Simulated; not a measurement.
Input of a run:

File input.yaml:

```yaml
crystal:
  lattice:
    - [2.988, 0.0, 0.0]
    - [0.0, 2.988, 0.0]
    - [0.0, 0.0, 2.988]
  atoms:
    - { symbol: Pd, position: [0.5, 0.5, 0.5] }
    - { symbol: Cu, position: [0.0, 0.0, 0.0] }
hamiltonian:
  xc: pbesol
  pseudopotentials: { kind: paw }
kpoints:
  mp_grid: { grid: [9, 9, 9] }
scf:
  occupations: { method: fermi_dirac, width: 0.05 }
output:
  forces: true
  stress: true
  eigenvalues: true
relax:
  f_tol: 0.01
  max_steps: 40
  cell: { stress_tol: 0.05 }
```

Potentials or basis: built-in PAW.

Run with:

```bash
$ dft run input.yaml --threads 2 --pin off --max-ram 5632MiB --backend cpu --events-out ev --progress --plain --runs-dir out
```

(1) What does it give for the relaxed volume?

(2) Predict the band gap on the k mesh.

(3) What does it give for the space group after relaxing (to 0.05 Å)?

(4) Predict the relaxed cell.

## Answers

(1) 12.99 Å³/atom.

(2) none (metal or under the smearing width).

(3) Pm-3m (No. 221).

(4) a = 2.962 Å, b = 2.962 Å, c = 2.962 Å, α = 90.00°, β = 90.00°, γ = 90.00°.

Caveat: the PAW data sets come from PBE, with cores solved anew for the run's functional, which leaves a small shift of forces and pressure.

The PBEsol cell relaxation behind this (2 atoms in its input) took 2.1 s of wall time on 2 threads of Intel Xeon 6975P-C (Granite Rapids), with a peak memory of 0.34 GiB. The host was shared, so the time is rough. The program was a development build.
